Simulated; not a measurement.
Wanted: the native input for a run.

```yaml
Task: single point
Functional: r2SCAN0
Potentials_or_basis: built-in PAW
Cutoff: "500 eV (not typed: the program's choice for these potentials)"
k_mesh: 5 × 5 × 3
Occupations: fermi-dirac, width 0.1 eV
Spin: spin-orbit coupling, no magnetisation
```

Crystal: SnS2 (Berndtite-2T).

```xyz
3
Lattice="3.8125 0.0000 0.0000 -1.9063 3.3018 0.0000 0.0000 0.0000 6.1478" Properties=species:S:1:pos:R:3 pbc="T T T"
Sn    0.0000    0.0000    0.0000
S     1.9063    1.1006    4.6109
S     0.0000    2.2012    1.5370
```

The cell isn't the ideal one: volume scaled by 1.15.

One way to write it, as run:

input.yaml

```yaml
crystal:
  lattice: { a: 3.81254228, b: 3.81254228, c: 6.1478423, alpha: 90.0, beta: 90.0, gamma: 120.0 }
  space_group: 164
  reduce_to_primitive: true
  atoms:
    - { symbol: Sn, wyckoff: "1a", position: [0.0, 0.0, 0.0] }
    - { symbol: S, wyckoff: "2d", position: [0.6666666667, 0.3333333333, 0.75] }
hamiltonian:
  xc: r2scan0
  pseudopotentials: { kind: paw_fr }
magnetization:
  noncollinear: true
  spin_orbit: true
kpoints:
  mp_grid: { grid: [5, 5, 3] }
scf:
  occupations: { method: fermi_dirac, width: 0.1 }
output:
  forces: true
  stress: true
  eigenvalues: true
```

Potentials or basis: built-in PAW.

The run is started by

```sh
$ dft run input.yaml --threads 2 --pin off --max-ram 5120MiB --backend cpu --events-out ev --progress --plain --runs-dir out
```

Results of the run:

The pressure is -9.5 GPa, the largest force is 1.543 eV/Å and the band gap on the k mesh is 2.84 eV, indirect (least direct gap 2.95 eV).

Caveat: odd divisions of the mesh miss points on the zone boundary, where band edges often lie, so the gap on the mesh can be too wide; the PAW data sets come from PBE, with cores solved anew for the run's functional, which leaves a small shift of forces and pressure; the thresholds are loose for stress.

Wall time 2.3 min on 2 threads of Intel(R) Xeon(R) Platinum 8559C (Emerald Rapids), on a shared host, peak memory 3.1 GiB.
